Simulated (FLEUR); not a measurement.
# CrSBr (Pmmn) in FLEUR: band structure with PBEsol

Aim: the band structure of CrSBr with PBEsol.

All numbers are computed with FLEUR MaX-R8.1 (later development tree); they aren't measurements. Logs are shortened: lines on timing, memory, paths and dates and some standing lists are left out, and cuts for length are marked.

**What was measured.**

From “Large Exciton Binding Energy in the Bulk van der Waals Magnet CrSBr”, 2024, arxiv:2403.13897, for a bulk crystal of CrSBr: band gap 1.5 ± 0.2 eV.

How close the calculation comes is told below.

## (1) The crystal as given

It takes space group Pmmn (No. 59, orthorhombic). Conventional cell: a = 3.540 Å, b = 4.755 Å, c = 8.394 Å, α = 90.00°, β = 90.00°, γ = 90.00°. Br (site symmetry mm2) has 2 Cr at 2.51 Å as nearest neighbours. Cr (site symmetry mm2) is surrounded by 4 S at 2.39 to 2.42 Å and 2 Br at 2.51 Å. S (site symmetry mm2) has 4 Cr at 2.39 to 2.42 Å as nearest neighbours.

The cell is a database's computed one.

## (2) Band structure, PBEsol, collinear spin, ferromagnetic start

File inp.xml:

```xml
<?xml version="1.0" encoding="UTF-8" standalone="no"?>
<fleurInput fleurInputVersion="0.39">
   <comment>
      CrSBr                                                                                               
   </comment>
   <calculationSetup>
      <cutoffs Kmax="5.0" Gmax="15.5" GmaxXC="15.5" numbands="0"/>
      <scfLoop itmax="60" minDistance="0.00001" maxIterBroyd="15" imix="Anderson" alpha="0.05" precondParam="0.0" spinf="2.0" sdNocoIR="T"/>
      <coreElectrons ctail="T" frcor="F" kcrel="0" coretail_lmax="0"/>
      <xcFunctional name="PBEs" relativisticCorrections="F"/>
      <magnetism jspins="2"/>
      <soc l_soc="F" theta="0.0" phi="0.0" spav="F"/>
      <expertModes spex="0" secvar="F"/>
      <geometryOptimization l_f="F" forcealpha="1.0" forcemix="BFGS" epsdisp="0.00001" epsforce="0.00001"/>
      <ldaU l_linMix="F" mixParam="0.05" spinf="1.0"/>
   </calculationSetup>
   <cell>
      <bzIntegration valenceElectrons="74.0" mode="hist" fermiSmearingEnergy="0.00183747">
         <kPointListSelection listName="default-1"/>
         <!-- k-points included here -->
         <xi:include xmlns:xi="http://www.w3.org/2001/XInclude" href="kpts.xml"> </xi:include>
      </bzIntegration>
      <!-- symmetry operations included here -->
[... 58 lines left out ...]
   </atomSpecies>
   <atomGroups>
      <atomGroup species="Bromine (Br)">
         <relPos label="                   1">1.000/4.000 1.000/4.000 .3340421400</relPos>
         <relPos label="                   2">-1.000/4.000 -1.000/4.000 -.3340421400</relPos>
         <force calculate="T" relaxXYZ="TTT"/>
      </atomGroup>
      <atomGroup species="Chromium (3.001">
         <relPos label="                   3">-1.000/4.000 1.000/4.000 .1212566000</relPos>
         <relPos label="                   4">1.000/4.000 -1.000/4.000 -.1212566000</relPos>
         <force calculate="T" relaxXYZ="TTT"/>
      </atomGroup>
      <atomGroup species="Sulfur (S)">
         <relPos label="                   5">-1.000/4.000 -1.000/4.000 .0704985700</relPos>
         <relPos label="                   6">1.000/4.000 1.000/4.000 -.0704985700</relPos>
         <force calculate="T" relaxXYZ="TTT"/>
      </atomGroup>
   </atomGroups>
   <output dos="F" band="F" slice="F">
      <checks vchk="F" cdinf="F"/>
      <bandDOS minEnergy="-.5*Htr" maxEnergy="0.5*Htr" sigma="0.015" storeEVData="T"/>
      <vacuumDOS vacdos="F" integ="F" star="F" nstars="0" locx1="0.0" locy1="0.0" locx2="0.0" locy2="0.0" nstm="0" tworkf="0.0"/>
      <unfoldingBand unfoldBand="F" supercellX="1" supercellY="1" supercellZ="1"/>
      <plotting iplot="0" polar="F">
         <plot TwoD="T" vec1="  1.0  0.0  0.0" vec2="  0.0  1.0  0.0" vec3="  0.0  0.0  1.0" zero="  0.0  0.0  0.0" file="plot"/>
      </plotting>
      <chargeDensitySlicing numkpt="0" minEigenval="0.0" maxEigenval="0.0" nnne="0" pallst="F"/>
      <specialOutput eonly="F"/>
      <moessbauerParams electricFieldGradient="T" isomerShift="T" coreHyperfine="T" valenceHyperfine="T"/>
      <magneticCircularDichroism mcd="F" energyLo="-10.0" energyUp="0.0"/>
   </output>
  <!-- We include the file relax.xml here to enable relaxations (see documentation) -->
  <xi:include xmlns:xi="http://www.w3.org/2001/XInclude" href="relax.xml"> <xi:fallback/> </xi:include>
</fleurInput>
```

File crystal.txt:

```
CrSBr
&input cartesian=F /
3.5404561400  0.0000000000  0.0000000000
0.0000000000  4.7554718500  0.0000000000
0.0000000000  0.0000000000  8.3940423500
1.8897261246
1.0 1.0 1.0

6
35 0.5000000000  0.5000000000  0.3340421400
35 0.0000000000  0.0000000000  0.6659578600
24 0.0000000000  0.5000000000  0.1212566000 : 3.001
24 0.5000000000  0.0000000000  0.8787434000 : 3.001
16 0.0000000000  0.0000000000  0.0704985700
16 0.5000000000  0.5000000000  0.9295014300

&kpt div1=8 div2=6 div3=3 gamma=T /
```

File inp.xml (bands):

```
<?xml version="1.0" encoding="UTF-8" standalone="no"?>
<fleurInput fleurInputVersion="0.39">
   <comment>
      CrSBr                                                                                               
   </comment>
   <calculationSetup>
      <cutoffs Kmax="5.0" Gmax="15.5" GmaxXC="15.5" numbands="0"/>
      <scfLoop itmax="60" minDistance="0.00001" maxIterBroyd="15" imix="Anderson" alpha="0.05" precondParam="0.0" spinf="2.0" sdNocoIR="T"/>
      <coreElectrons ctail="T" frcor="F" kcrel="0" coretail_lmax="0"/>
      <xcFunctional name="PBEs" relativisticCorrections="F"/>
      <magnetism jspins="2"/>
      <soc l_soc="F" theta="0.0" phi="0.0" spav="F"/>
      <expertModes spex="0" secvar="F"/>
      <geometryOptimization l_f="F" forcealpha="1.0" forcemix="BFGS" epsdisp="0.00001" epsforce="0.00001"/>
      <ldaU l_linMix="F" mixParam="0.05" spinf="1.0"/>
   </calculationSetup>
   <cell>
      <bzIntegration valenceElectrons="74.0" mode="hist" fermiSmearingEnergy="0.00183747">
         <kPointListSelection listName="path-1"/>
         <!-- k-points included here -->
         <xi:include xmlns:xi="http://www.w3.org/2001/XInclude" href="kpts.xml"> </xi:include>
      </bzIntegration>
      <!-- symmetry operations included here -->
      <xi:include xmlns:xi="http://www.w3.org/2001/XInclude" href="sym.xml"> </xi:include>
      <bulkLattice scale="1.0">
[... 58 lines left out ...]
      <atomGroup species="Bromine (Br)">
         <relPos label="                   1">1.000/4.000 1.000/4.000 .3340421400</relPos>
         <relPos label="                   2">-1.000/4.000 -1.000/4.000 -.3340421400</relPos>
         <force calculate="T" relaxXYZ="TTT"/>
      </atomGroup>
      <atomGroup species="Chromium (3.001">
         <relPos label="                   3">-1.000/4.000 1.000/4.000 .1212566000</relPos>
         <relPos label="                   4">1.000/4.000 -1.000/4.000 -.1212566000</relPos>
         <force calculate="T" relaxXYZ="TTT"/>
      </atomGroup>
      <atomGroup species="Sulfur (S)">
         <relPos label="                   5">-1.000/4.000 -1.000/4.000 .0704985700</relPos>
         <relPos label="                   6">1.000/4.000 1.000/4.000 -.0704985700</relPos>
         <force calculate="T" relaxXYZ="TTT"/>
      </atomGroup>
   </atomGroups>
   <output dos="F" band="T" slice="F">
      <checks vchk="F" cdinf="F"/>
      <bandDOS minEnergy="-.5*Htr" maxEnergy="0.5*Htr" sigma="0.015" storeEVData="T"/>
      <vacuumDOS vacdos="F" integ="F" star="F" nstars="0" locx1="0.0" locy1="0.0" locx2="0.0" locy2="0.0" nstm="0" tworkf="0.0"/>
      <unfoldingBand unfoldBand="F" supercellX="1" supercellY="1" supercellZ="1"/>
      <plotting iplot="0" polar="F">
         <plot TwoD="T" vec1="  1.0  0.0  0.0" vec2="  0.0  1.0  0.0" vec3="  0.0  0.0  1.0" zero="  0.0  0.0  0.0" file="plot"/>
      </plotting>
      <chargeDensitySlicing numkpt="0" minEigenval="0.0" maxEigenval="0.0" nnne="0" pallst="F"/>
      <specialOutput eonly="F"/>
      <moessbauerParams electricFieldGradient="T" isomerShift="T" coreHyperfine="T" valenceHyperfine="T"/>
      <magneticCircularDichroism mcd="F" energyLo="-10.0" energyUp="0.0"/>
   </output>
  <!-- We include the file relax.xml here to enable relaxations (see documentation) -->
  <xi:include xmlns:xi="http://www.w3.org/2001/XInclude" href="relax.xml"> <xi:fallback/> </xi:include>
</fleurInput>
```

Potentials or basis: all-electron, FLAPW.

On the command line:

```
$ inpgen -f crystal.txt -profile fastHighL
$ # inp.xml edited to the form shown
$ mpirun -n 4 fleur_MPI -pe_per_kpt 1
$ mpirun -n 4 fleur_MPI -pe_per_kpt 1   # second run, on inp.xml (bands)
```

The log of the run:

```text
Welcome to FLEUR        (www.flapw.de)
      MaX-Release 8.1          (www.max-centre.eu)

 ========== k-point set info ==========
 Selected k-point list: default-1
 k-point list type: mesh
 8 x 6 x 3
 Number of k points: 40

 ------------Calculation Setup---------------------------
 Number of MPI-tasks      :            4
 Number of PE/node        :            4
 Number of OMP-threads    :            1
 Using exactly            1  PE per kpt
 Using exactly            1  PE per kpt
 Using exactly            1  PE per kpt
 Using exactly            1  PE per kpt
 k-points in parallel     :            4
 pe's per k-point         :            1
 No of k-point loops      :           10
 Eigenvalue solver        :       lapack
 Number of basis functions:         2242
 Approximate size of matrices (H+S) per k-point:         0.075 GB
 --------------------------------------------------------
 Iteration:     1   Distance:      19.54679423 me/bohr^3
 Iteration:     2   Distance:      15.75604252 me/bohr^3
 Iteration:     3   Distance:       8.40849223 me/bohr^3
 Iteration:     4   Distance:      10.21967281 me/bohr^3
 Iteration:     5   Distance:       4.76890746 me/bohr^3
 Iteration:     6   Distance:       3.03562469 me/bohr^3
 Iteration:     7   Distance:       1.73559812 me/bohr^3
 Iteration:     8   Distance:       0.36722011 me/bohr^3
 Iteration:     9   Distance:       0.29683381 me/bohr^3
 Iteration:    10   Distance:       0.15118671 me/bohr^3
[... 5 lines left out ...]
 Iteration:    16   Distance:       0.01035042 me/bohr^3
 Iteration:    17   Distance:       0.00567950 me/bohr^3
 Iteration:    18   Distance:       0.00291067 me/bohr^3
 Iteration:    19   Distance:       0.00112669 me/bohr^3
 Iteration:    20   Distance:       0.00125981 me/bohr^3
 Iteration:    21   Distance:       0.00034010 me/bohr^3
 Iteration:    22   Distance:       0.00007811 me/bohr^3
 Iteration:    23   Distance:       0.00003732 me/bohr^3
 Iteration:    24   Distance:       0.00002819 me/bohr^3
 Iteration:    25   Distance:       0.00000431 me/bohr^3

 ********************************************************************
 Run finished successfully
 Stop message:
   all done
 ********************************************************************
```

Wall time 34 min (4 MPI ranks of Arm Neoverse V1, shared host).

Results:

| Item | Value |
| --- | --- |
| Free energy | -220598.4809 eV |
| Band gap on the k mesh | 0.30 eV, direct |
| Band gap along the path | 0.25 eV, direct |
| Net moment | 6.00 μB per cell |
| Site moments | Br +0.01; Cr +2.82; S -0.10 μB |
| Valence electrons inside the program's atomic spheres | Br 14.83; Cr 12.24; S 3.78 (radii Br 2.18, Cr 2.22, S 1.96 bohr) |

Levels at the corners of the path, in eV from the valence-band top:
Spin up:
```csv
point,band 38,band 39,band 40,band 41,band 42,band 43
Γ,-0.80,-0.30,-0.20,0.36,0.42,1.71
X,-0.89,-0.57,-0.57,0.30,0.30,1.69
S,-0.87,-0.56,-0.56,1.84,1.84,2.30
Y,-0.61,-0.48,-0.48,2.00,2.00,2.27
Γ,-0.80,-0.30,-0.20,0.36,0.42,1.71
Z,-0.90,-0.51,0.00,0.25,0.52,1.80
U,-0.89,-0.54,-0.54,0.31,0.31,1.69
R,-0.88,-0.61,-0.61,1.74,1.74,2.23
T,-0.62,-0.59,-0.59,2.00,2.00,2.18
Z,-0.90,-0.51,0.00,0.25,0.52,1.80
Y,-0.61,-0.48,-0.48,2.00,2.00,2.27
T,-0.62,-0.59,-0.59,2.00,2.00,2.18
U,-0.89,-0.54,-0.54,0.31,0.31,1.69
X,-0.89,-0.57,-0.57,0.30,0.30,1.69
S,-0.87,-0.56,-0.56,1.84,1.84,2.30
R,-0.88,-0.61,-0.61,1.74,1.74,2.23
```
Spin down:
```tsv
point	band 32	band 33	band 34	band 35	band 36	band 37
Γ	-1.31	-0.80	-0.73	1.04	1.13	1.22
X	-2.16	-1.90	-1.90	1.31	1.31	1.76
S	-2.65	-1.96	-1.96	1.60	1.60	2.11
Y	-1.80	-1.73	-1.73	1.11	1.11	1.91
Γ	-1.31	-0.80	-0.73	1.04	1.13	1.22
Z	-1.96	-0.89	-0.79	1.09	1.13	1.20
U	-2.17	-1.91	-1.91	1.36	1.36	1.79
R	-2.76	-1.87	-1.87	1.56	1.56	2.04
T	-1.79	-1.21	-1.21	1.11	1.11	1.90
Z	-1.96	-0.89	-0.79	1.09	1.13	1.20
Y	-1.80	-1.73	-1.73	1.11	1.11	1.91
T	-1.79	-1.21	-1.21	1.11	1.11	1.90
U	-2.17	-1.91	-1.91	1.36	1.36	1.79
X	-2.16	-1.90	-1.90	1.31	1.31	1.76
S	-2.65	-1.96	-1.96	1.60	1.60	2.11
R	-2.76	-1.87	-1.87	1.56	1.56	2.04
```

Core levels (eV from the Fermi level):
| atom | levels |
| --- | --- |
| 1 Br | 1s1/2 -13297.5, 2s1/2 -1725.1, 2p1/2 -1553.2, 2p3/2 -1505.8, 3s1/2 -231.6, 3p1/2 -171.8, 3p3/2 -165.0 |
| 2 Br | 1s1/2 -13297.5, 2s1/2 -1725.1, 2p1/2 -1553.2, 2p3/2 -1505.8, 3s1/2 -231.6, 3p1/2 -171.8, 3p3/2 -165.0 |
| 3 Cr | 1s1/2 -5870.7, 2s1/2 -664.8, 2p1/2 -564.3, 2p3/2 -555.7 |
| 4 Cr | 1s1/2 -5870.7, 2s1/2 -664.8, 2p1/2 -564.3, 2p3/2 -555.7 |
| 5 S | 1s1/2 -2395.3, 2s1/2 -205.2, 2p1/2 -151.1, 2p3/2 -149.8 |
| 6 S | 1s1/2 -2395.3, 2s1/2 -205.2, 2p1/2 -151.1, 2p3/2 -149.8 |

Caveat: only a ferromagnetic start was run, and an antiferromagnetic order may lie lower in energy.

## (3) Against experiment

Step 2. A measured gap of CrSBr is 1.5 eV (quoted in “Large Exciton Binding Energy in the Bulk van der Waals Magnet CrSBr”, 2024, arxiv:2403.13897); the calculated 0.25 eV misses it by -1.25 eV. So large a miss can be the level of theory's own, or it may mean another phase, state or a wrong row. Spin-orbit coupling on Br is left out. The value is that of PBEsol, without temperature or zero-point motion. Semilocal functionals fall short of measured gaps as a rule. The run's magnetic order (collinear spin, ferromagnetic start) needn't be the measured crystal's. The cell is a database's relaxed one, not the measured one, which moves gaps too.
